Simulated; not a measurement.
The cell is COD entry 7037053, as deposited and not checked against the literature; nothing was relaxed.

Below is the log of a run of the program.

```
La: projections on atomic orbitals take those of the free atom 1s2 2s2 2p6 3s2 3p6 3d10 4s2 4p6 4d10 4f0 5s2 5p6 5d1 6s2, of charge +0.00 (hamiltonian.pseudopotentials.projection_atoms)
O: projections on atomic orbitals take those of the free atom 1s2 2s2 2p4, of charge +0.00 (hamiltonian.pseudopotentials.projection_atoms)
F: projections on atomic orbitals take those of the free atom 1s2 2s2 2p5, of charge +0.00 (hamiltonian.pseudopotentials.projection_atoms)
LAPW: plane waves up to 8.460 Å⁻¹, error target 1.0e-3 eV per atom; small_component_spin mean_spin; O in spheres of 1.106 Å, 6 of its electrons in bands, Dirac shells []; F in spheres of 1.291 Å, 7 of its electrons in bands, Dirac shells []; La in spheres of 1.291 Å, 29 of its electrons in bands, Dirac shells []
Engine: dft
Pseudopotentials: kind: all_electron
Pseudopotential: La, LAPW, valence charge 29, Koelling and Harmon's equation, gaussian nucleus
Pseudopotential: O, LAPW, valence charge 6, Koelling and Harmon's equation, gaussian nucleus
Pseudopotential: F, LAPW, valence charge 7, Koelling and Harmon's equation, gaussian nucleus
Functional definition: PBE
  parameter kappa = 0.804
  parameter beta = 0.06672455060314922
  exchange = pbe_x(kappa = kappa, mu = beta*pi^2/3)
  correlation = pbe_c(beta = beta)
Crystal: 6 atoms, lattice volume = 97.264 Å³
Basis set: ecut = 272.70701648573544 eV, 999 PW (Γ), exchange–correlation at level 2
Bands: 51, of which v1, the nominal top of the filled ones, is band 42 counted from 1 (41 counted from 0)
Symmetry: 16 space group operations
Space group: P4/nmm (ITA 129), of the structure as read, at distance tolerance 4.6e-5 Å
k-points: 30 of 144
Non-local potential: La, projectors of the file, none
Non-local potential: O, projectors of the file, none
Non-local potential: F, projectors of the file, none
Initial density: superposition of atomic densities (chi_scale 0.1, normalization cell, long waves kept (reshape's long-wave potential 0.16 eV rms))
Initial wavefunctions: plane waves of lowest kinetic energy (no species holds an atomic orbital)
Functional: x = pbe(κ = 0.804, μ = 0.2195149727645171), c = pbe(β = 0.06672455060314922)
iter 1 solved again at ethr=1.06e-2 eV; its pass at ethr=1.00e-1 eV (dr2=8.92e0 eV) is discarded
SCF iter   1: F=—  HF=-471769.286791 eV  |F-HF|=—  |Δ(HF+E_count)|=         —  Δρ=7.43e-2  dr2=8.92e0  ethr=1.06e-2  ⟨swp⟩=2.0  Hψ=10436  notcnv=0
preconditioner: auto → Resta (q_TF=auto, 2.662 Å⁻¹)  ε∞=3.8  [insulator: Δε(μ)=7.737 eV  Ē_g=15.042 eV  σ=0.020 eV  W_gap=1.00  n_scr=36 (ndim 8)  ℏωp=25.0 eV  f_vac=0.002  D(μ)=0.00/eV (n_scr^D=0)  ε∞_Penn≈3.8]
iter 2 solved again at ethr=7.01e-4 eV; its pass at ethr=1.06e-2 eV (dr2=5.88e-1 eV) is discarded
SCF iter   2: F=—  HF=-471764.603083 eV  |F-HF|=—  |Δ(HF+E_count)|=    4.68e0  Δρ=2.09e-2  dr2=5.89e-1  ethr=7.01e-4  ⟨swp⟩=2.0  Hψ=8793  notcnv=0
SCF iter   3: F=—  HF=-471763.507870 eV  |F-HF|=—  |Δ(HF+E_count)|=    1.10e0  Δρ=2.39e-2  dr2=1.17e0  ethr=7.01e-4  ⟨swp⟩=3.0  Hψ=5773  notcnv=0
SCF iter   4: F=—  HF=-471763.429118 eV  |F-HF|=—  |Δ(HF+E_count)|=         —  Δρ=8.24e-3  dr2=9.44e-2  ethr=7.01e-4  ⟨swp⟩=3.0  Hψ=5461  notcnv=0
the basis was enlarged: its passes take 764.9 KiB over the memory plan, 2 of 2 planned eigensolver slots
SCF iter   5: F=—  HF=-471763.352150 eV  |F-HF|=—  |Δ(HF+E_count)|=   7.70e-2  Δρ=5.39e-3  dr2=3.98e-2  ethr=1.12e-4  ⟨swp⟩=3.0  Hψ=5508  notcnv=0
SCF iter   6: F=—  HF=-471763.335804 eV  |F-HF|=—  |Δ(HF+E_count)|=   1.63e-2  Δρ=2.72e-3  dr2=1.09e-2  ethr=4.74e-5  ⟨swp⟩=3.0  Hψ=5284  notcnv=0
SCF iter   7: F=—  HF=-471763.341811 eV  |F-HF|=—  |Δ(HF+E_count)|=   6.01e-3  Δρ=1.18e-3  dr2=2.61e-3  ethr=1.29e-5  ⟨swp⟩=3.0  Hψ=5381  notcnv=0
SCF iter   8: F=—  HF=-471763.342838 eV  |F-HF|=—  |Δ(HF+E_count)|=   1.03e-3  Δρ=3.12e-4  dr2=1.78e-4  ethr=3.11e-6  ⟨swp⟩=3.0  Hψ=5151  notcnv=0
SCF iter   9: F=—  HF=-471763.343223 eV  |F-HF|=—  |Δ(HF+E_count)|=   3.85e-4  Δρ=2.07e-4  dr2=7.53e-5  ethr=2.12e-7  ⟨swp⟩=3.0  Hψ=5337  notcnv=0
SCF iter  10: F=—  HF=-471763.343245 eV  |F-HF|=—  |Δ(HF+E_count)|=   2.21e-5  Δρ=6.50e-5  dr2=8.55e-6  ethr=8.97e-8  ⟨swp⟩=3.0  Hψ=5022  notcnv=0
SCF iter  11: F=—  HF=-471763.343244 eV  |F-HF|=—  |Δ(HF+E_count)|=   1.36e-6  Δρ=1.28e-5  dr2=1.82e-7  ethr=1.02e-8  ⟨swp⟩=3.0  Hψ=5049  notcnv=0
SCF iter  12: F=-471763.343243 eV  HF=-471763.343243 eV  |F-HF|=1.85e-8  |Δ(HF+E_count)|=   3.64e-7  Δρ=3.07e-6  dr2=1.23e-8  ethr=2.17e-10  ⟨swp⟩=3.0  Hψ=5152  notcnv=0
SCF 1 converged in 12 iterations: F = -471763.343243 eV  dr2 = 1.23e-8
NSCF: frozen V_eff on 65 k-points
SCF converged after 12 iterations
Free energy (F): -471763.343243 eV
Harris-Foulkes:  -471763.343243 eV  (|F-HF|=1.85e-8)
Internal energy: -471763.343243 eV  (E = F + TS)
E sigma→0 (E₀):  -471763.343243 eV
Fermi energy:    12.621009 eV
--- Per-component energies (eV) ---
  E_band       = -4792.465738
  E_kinetic    = 503194.265374
  E_xc         = -12138.093481
  E_electrostatic = -962819.515136  (all electrons and nuclei)
  E_smearing   = -0.000000  (= −TS)
  E_closure    = 0.000000  (closes the sum)
  E_atoms      = -471716.883943  (free atoms, spherical and without spin; not in F)
  Σ components = -471763.343243   (vs F -471763.343243, Δ=0.00e0)
  Basis errors (estimates in eV, not in F): energy 3.5e-4 per atom: plane waves 2.8e-4 (1.5e-4 summed), levels above the bands 1.8e-68, relativity 6.4e-8, radial functions 7.5e-5, core shells 6.1e-7; eigenvalues (radial functions only) 4.4e-6; not estimated: angular momenta, meshes, grids; target (lapw.basis_error) 1.0e-3; muffin-tin radii O 1.106 Å, F 1.291 Å, La 1.291 Å
--- Forces (eV/Å), atoms counted from 1 ---
  atom   1  La     0.00000000     0.00000000     0.03724698
  atom   2  La     0.00000000     0.00000000    -0.03724698
  atom   3  O      0.00000000     0.00000000     0.00000000
  atom   4  O      0.00000000     0.00000000    -0.00000000
  atom   5  F      0.00000000     0.00000000     0.00000000
  atom   6  F      0.00000000     0.00000000    -0.00000000
  max |Σ_I F_I| component: 3.47e-18 eV/Å
--- Stress (GPa, compression-positive) ---
        1.007339       0.000000       0.000000
        0.000000       1.007339       0.000000
        0.000000       0.000000       1.357948
  P = ⅓ Tr σ = 1.1242 GPa (11.242 kbar)
--- Band table (eV; the first three rows and the last of 30) ---
  k-point 0: bands = ["-245.9204", "-245.9204", "-179.5182", "-179.5182", "-179.5002", "-179.5002", "-179.5002", "-179.5002", "-83.5208", "-83.5208", "-83.5058", "-83.5057", "-83.5042", "-83.5042", "-83.5041", "-83.5041", "-83.4892", "-83.4892", "-19.4343", "-19.1958", "-11.6727", "-11.3010", "-6.2854", "-5.0078", "-3.2885", "-3.2885", "-2.8114", "-2.7800", "-2.7800", "-1.3277", "6.1541", "6.1541", "6.3007", "6.3233", "7.5620", "7.5620", "8.9284", "8.9284", "8.9435", "9.1902", "9.9777", "9.9777", "15.2398", "15.3274", "15.3369", "15.5735", "15.5735", "15.6901", "15.7408", "15.7408", "15.7709"]
  k-point 1: bands = ["-245.9204", "-245.9204", "-179.5182", "-179.5182", "-179.5002", "-179.5002", "-179.5002", "-179.5002", "-83.5208", "-83.5208", "-83.5058", "-83.5057", "-83.5042", "-83.5042", "-83.5041", "-83.5041", "-83.4892", "-83.4892", "-19.4111", "-19.2208", "-11.6651", "-11.3004", "-6.3155", "-5.0133", "-3.2487", "-3.2487", "-2.8265", "-2.8265", "-2.7144", "-1.4151", "6.2360", "6.2360", "6.4953", "6.5130", "7.4612", "7.4612", "8.6393", "8.8791", "8.8984", "8.8984", "10.0475", "10.0475", "15.2494", "15.3495", "15.5434", "15.5925", "15.5925", "15.6819", "15.6965", "15.7507", "15.7507"]
  k-point 2: bands = ["-245.9204", "-245.9204", "-179.5182", "-179.5182", "-179.5002", "-179.5002", "-179.5002", "-179.5002", "-83.5208", "-83.5208", "-83.5058", "-83.5057", "-83.5041", "-83.5041", "-83.5041", "-83.5041", "-83.4892", "-83.4892", "-19.3793", "-19.2545", "-11.6574", "-11.2997", "-6.3449", "-5.0189", "-3.1978", "-3.1978", "-2.8840", "-2.8840", "-2.6044", "-1.5160", "6.3337", "6.3337", "6.7534", "6.7580", "7.3418", "7.3418", "8.2781", "8.5200", "8.8801", "8.8801", "10.1079", "10.1079", "15.3109", "15.3658", "15.6047", "15.6107", "15.6183", "15.6183", "15.7010", "15.7613", "15.7613"]
  k-point 29: bands = ["-245.9204", "-245.9204", "-179.5182", "-179.5182", "-179.5002", "-179.5002", "-179.5002", "-179.5002", "-83.5208", "-83.5208", "-83.5057", "-83.5057", "-83.5042", "-83.5042", "-83.5041", "-83.5041", "-83.4891", "-83.4891", "-19.2113", "-19.2113", "-11.5640", "-11.5640", "-6.6677", "-6.6677", "-3.2707", "-3.2707", "-2.9038", "-2.9038", "-1.2270", "-1.2270", "6.3044", "6.3044", "7.0962", "7.0962", "7.6525", "7.6525", "8.6066", "8.6066", "9.7724", "9.7724", "9.9719", "9.9719", "14.9328", "14.9328", "15.4916", "15.4916", "15.5911", "15.5911", "15.7103", "15.7103", "15.7233"]
--- Löwdin populations: 6 sites ---
  site symbol       q [e]
     0     La     55.9246
     1     La     55.9246
     2      O      8.5687
     3      O      8.5687
     4      F      9.4545
     5      F      9.4545
  spilling = 0.000705 (of n_electrons = 148.000000)
```

The cell and starting positions:

```
CELL_PARAMETERS angstrom
4.08470 0.00000 0.00000
0.00000 4.08470 0.00000
0.00000 0.00000 5.82950
ATOMIC_POSITIONS crystal
La 0.50000 0.00000 0.78490
La 0.00000 0.50000 0.21510
O 0.00000 0.00000 0.00000
O 0.50000 0.50000 0.00000
F 0.00000 0.00000 0.50000
F 0.50000 0.50000 0.50000
```

Parts of the input that the log doesn't repeat:

```yaml
  band_path:
    path:
      - [0.0, 0.0, 0.0]
      - [0.0, 0.5, 0.0]
      - [0.5, 0.5, 0.0]
      - [0.0, 0.0, 0.0]
      - [0.0, 0.0, 0.5]
      - [0.0, 0.5, 0.5]
      - [0.5, 0.5, 0.5]
      - [0.0, 0.0, 0.5]
      - [0.0, 0.5, 0.0]
    npoints: 8
output:
  forces: true
  stress: true
  eigenvalues: true
  populations: true
  dos: { projected: true, de: 0.2, e_range: [-14, 8] }
```

Problem. Write the input that produced this log.

Solution. 
```yaml
crystal:
  lattice:
    - [4.0847, 0.0, 0.0]
    - [0.0, 4.0847, 0.0]
    - [0.0, 0.0, 5.8295]
  atoms:
    - { symbol: La, position: [0.5, 0.0, 0.7849] }
    - { symbol: La, position: [0.0, 0.5, 0.2151] }
    - { symbol: O, position: [0.0, 0.0, 0.0] }
    - { symbol: O, position: [0.5, 0.5, 0.0] }
    - { symbol: F, position: [0.0, 0.0, 0.5] }
    - { symbol: F, position: [0.5, 0.5, 0.5] }
kpoints:
  mp_grid: { grid: [6, 6, 4] }
  band_path:
    path:
      - [0.0, 0.0, 0.0]
      - [0.0, 0.5, 0.0]
      - [0.5, 0.5, 0.0]
      - [0.0, 0.0, 0.0]
      - [0.0, 0.0, 0.5]
      - [0.0, 0.5, 0.5]
      - [0.5, 0.5, 0.5]
      - [0.0, 0.0, 0.5]
      - [0.0, 0.5, 0.0]
    npoints: 8
scf:
  occupations: { method: fermi_dirac, width: 0.02 }
hamiltonian:
  xc: pbe
  pseudopotentials: { kind: all_electron, lapw: { basis_error: 0.001 } }
output:
  forces: true
  stress: true
  eigenvalues: true
  populations: true
  dos: { projected: true, de: 0.2, e_range: [-14, 8] }
```
This is the input that was run; digits and keys that the log doesn't show could differ in an equivalent one.

Timing: the run behind this (6 atoms in its input) took 29 s (wall time) on 2 threads (processor not recorded). The program was a development build.
